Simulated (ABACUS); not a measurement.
Crystal: PIr2.

```
CELL_PARAMETERS angstrom
0.00000 2.76750 2.76750
2.76750 0.00000 2.76750
2.76750 2.76750 0.00000
ATOMIC_POSITIONS crystal
Ir 0.75000 0.75000 0.75000
Ir 0.25000 0.25000 0.25000
P 0.00000 0.00000 0.00000
```

| Quantity | Value |
| --- | --- |
| Program | ABACUS 3.10.1 |
| Task | single point |
| Functional | PBE |
| Potentials or basis | PseudoDojo NC SR 0.4.1 PBE standard |
| Cutoff | 925 eV |
| Density cutoff | 3701 eV |
| Basis | plane waves |
| k mesh | 8 × 8 × 8 |
| Occupations | fermi-dirac, width 0.05 eV |
| Spin | no spin polarisation |

On this cell: pressure 8.1 GPa; largest force zero by symmetry; band gap on the k mesh none (metal or under the smearing width).

The same run follows on a disturbed copy (atoms moved at random, drawn with an rms of 0.05 Å):

```
Ir P
1.0
     0.00000    2.76750    2.76750
     2.76750    0.00000    2.76750
     2.76750    2.76750    0.00000
Ir P
2 1
Direct
  0.74930 0.74818 0.75971
  0.23767 0.25206 0.25920
  0.00720 0.99090 0.01268
```

What does the disturbed cell give?

The energy (extrapolated to zero smearing) moves by +8.6 meV/atom; pressure 8.5 GPa; largest force 0.790 eV/Å; band gap on the k mesh none (metal or under the smearing width).

Forces in eV/Å, atoms in the order of the input:
```
Ir   0.035 -0.151 -0.194
Ir  -0.196  0.696  0.318
P    0.160 -0.545 -0.123
```

Stress tensor (GPa, compression positive):
```
8.38 0.08 0.36
0.08 8.57 0.01
0.36 0.01 8.48
```

Timing: of two timed runs behind this (PBE single point; inputs of 3 atoms), the shorter took 6.4 s of wall time and the longer 53 s, on 4 MPI ranks of Intel Xeon Platinum 8559C (Emerald Rapids). Launch command: `OMP_NUM_THREADS=1 mpirun -np 4 abacus > log`. The hosts were shared with other jobs.
